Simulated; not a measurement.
**CuO (Tenorite): equation of state with RPBE+D4**

CuO (Tenorite):

```
Cu O
1.0
     2.34185   -1.71130    0.00000
     2.34185    1.71130    0.00000
    -0.85003    0.00000    5.05787
Cu O
2 2
Direct
  0.50000 0.00000 0.50000
  0.00000 0.50000 0.00000
  0.41840 0.58160 0.75000
  0.58160 0.41840 0.25000
```

```yaml
Program: an electronic-structure code
Task: equation of state
Functional: RPBE
Dispersion: D4
Potentials_or_basis: built-in PAW
Cutoff: 420 eV
Density_cutoff: 1680 eV
k_mesh: 10 × 10 × 5
Occupations: fermi-dirac, width 0.05 eV
Spin: no spin polarisation
```

```
Equilibrium volume                        : 10.24 Å³/atom
Bulk modulus at fixed shape and positions : 168 GPa
Pressure derivative of the bulk modulus   : 4.7
```

Energy against volume, from the lowest point:
```tsv
volume (Å³/atom)	energy (meV/atom)
9.527	29.76
9.730	14.47
9.932	4.82
10.135	0.18
10.338	0.00
10.540	3.83
10.743	11.22
```

All runs of the series together: 39 s on 2 threads of Arm Neoverse V1 (shared host).

Caveat: the potentials were made for another functional, which shifts forces and pressure; the cell was scaled at fixed shape and fractional positions, which overstates the stiffness of a crystal with free parameters, most of all of layers and chains; the run has no spin polarisation.
